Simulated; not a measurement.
Runs of the program on YN. It takes space group Fm-3m (No. 225, cubic). The conventional cell has a = 4.877 Å, b = 4.877 Å, c = 4.877 Å, α = 90.00°, β = 90.00°, γ = 90.00°. Y (site symmetry m-3m) is surrounded by 6 N at 2.44 Å. N (site symmetry m-3m) has 6 Y at 2.44 Å as nearest neighbours.

| task | level | potentials or basis | spin | U | cell | k mesh | cutoff (eV) | smearing | driver | broadening | hubbard projectors | double counting | eos | other keys | gap on the mesh (eV) | pressure (GPa) |
| --- | --- | --- | --- | --- | --- | --- | --- | --- | --- | --- | --- | --- | --- | --- | --- | --- |
| optical spectrum | r2SCAN+rVV10 | built-in PAW | off | - | as given | 9 × 9 × 9 | 500 | tetrahedron | chain | 0.2 eV | - | - | - | - | 0.60 | - |
| atomic charges | r2SCAN | built-in PAW | off | - | as given | 9 × 9 × 9 | 500 | fixed | - | - | - | - | - | - | 0.62 | 2.0 |
| Wannier functions | revPBE+U | PseudoDojo stringent | off | Y d U = 3.5 eV | as given | 9 × 9 × 9 | 1143 | tetrahedron | chain | - | ortho-atomic (the default) | fll (the default) | - | - | 1.07 | - |
| electron localisation function | B3LYP | NC | off | - | volume scaled by 0.88 | 6 × 6 × 6 | 1240 | cold 0.15 eV | chain | - | - | - | - | scf.eigensolver.kind = davidson; basis.precision = f64 | 1.25 | 37.5 |
| single point | PBEsol+D3(BJ) | built-in PAW | SOC, no magnetisation | - | as given | 9 × 9 × 9 | 420 | fixed | calculator | - | - | - | - | - | (b) | (a) |
| atomic charges | r2SCAN | built-in PAW | off | - | as given | 9 × 9 × 9 | 500 | fixed | chain | - | - | - | - | - | 0.62 | 2.0 |
| electric field gradients | RPBE+D4+U | built-in PAW accurate | off | Y d U = 5 eV | cell strained at random at fixed volume | 7 × 7 × 7 | 900 | methfessel-paxton 0.01 eV | chain | - | ortho-atomic (the default) | fll (the default) | - | - | 1.40 | 8.5 |

Task: Estimate the missing entries.

Result: (a) -5.8; (b) 0.14.

Caveats: odd divisions of the mesh miss points on the zone boundary, where band edges often lie, so the gap on the mesh can be too wide (some runs); the potentials were made for another functional, which shifts forces and pressure (some runs); the PAW data sets were made with another functional, which shifts forces and pressure a little (some runs); spectra need much finer meshes, so this one isn't converged (some runs); independent-particle spectra lack excitons (some runs); the PAW data sets come from PBE, with cores solved anew for the run's functional, which leaves a small shift of forces and pressure (some runs); the thresholds are loose for stress (some runs).

A k mesh can miss the band edges, and rows without SOC leave out spin-orbit coupling on Y.

Runs at the PBE level aren't shown here.

Time and hardware: 7 timed runs behind this (inputs of 2 atoms) needed 3.1 to 30 s of wall time each (median 7.4 s), on 2 threads of Arm Neoverse V1. Of these: PBEsol+D3(BJ) single point with spin-orbit coupling, 3.1 s. The hosts were shared, so the times are rough. The program was a development build.
